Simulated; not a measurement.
# BaNi$_{2}$P$_{2}$O$_{8}$: checking an input

We look at BaNi$_{2}$P$_{2}$O$_{8}$: an experimental structure (space group R-3), with 13 atoms per cell. Sizeable forces remain on the atoms, so the positions aren't those of the computed minimum. Source: COD entry 1536852, which need not be the ambient phase.

Level of theory: DFT, r2SCAN, PAW, plane waves, scalar-relativistic.

```yaml
crystal:
  lattice:
    - [2.39999958, 1.3856404, 7.75767]
    - [-2.39999958, 1.3856404, 7.75767]
    - [0.0, -2.77128081, 7.75767]
  atoms:
    - { symbol: O, position: [0.56087, 0.24037, 0.85417] }
    - { symbol: O, position: [0.85417, 0.56087, 0.24037] }
    - { symbol: O, position: [0.24037, 0.85417, 0.56087] }
    - { symbol: O, position: [0.43913, 0.75963, 0.14583] }
    - { symbol: O, position: [0.14583, 0.43913, 0.75963] }
    - { symbol: O, position: [0.75963, 0.14583, 0.43913] }
    - { symbol: Ni, position: [0.16894, 0.16894, 0.16894] }
    - { symbol: Ni, position: [0.83106, 0.83106, 0.83106] }
    - { symbol: Ba, position: [0.0, 0.0, 0.0] }
    - { symbol: P, position: [0.57336333, 0.57336333, 0.57336333] }
    - { symbol: P, position: [0.42663667, 0.42663667, 0.42663667] }
    - { symbol: O, position: [0.63796333, 0.63796333, 0.63796333] }
    - { symbol: O, position: [0.36203667, 0.36203667, 0.36203667] }
hamiltonian:
  xc: r2scan
  pseudopotentials: { kind: paw }
basis:
  ecutwfc: 500
kpoints:
  mp_grid: { grid: [3, 3, 3] }
scf:
  occupations: { method: fermi_dirac, width: 0.05 }
  lower_state_search: "off"
  algorithm: density_mixing
  max_iter: 70
  mixing: { algorithm: anderson, ndim: 8, beta: 1.2 }
output:
  forces: true
  stress: true
```

A semilocal functional without U tends to delocalise d and f electrons, and can give a metal where the real compound is an insulator. Spin is off, though the compound may be magnetic.

Launched as:
```sh
dft run input.yaml --threads 2 --pin off --max-ram 5120MiB --backend cpu --events-out ev --progress --plain --runs-dir out
```

Machine: 2 threads of Arm Neoverse V2, with other jobs on the host.

Q: Does the program run this input?

A: No, it refuses it: invalid value for `scf.mixing.beta`: must be finite and in (0, 1]; got 1.2

Q: What has to change?

A: The setting at fault is “Anderson, β 1.2, history 8”: with the default settings (MSR1 mixing, preconditioner LDOS) the same cell converges in 10 iterations, with no gap on the k-mesh. Changes that cure it: β lowered to 0.3 (13 iterations).
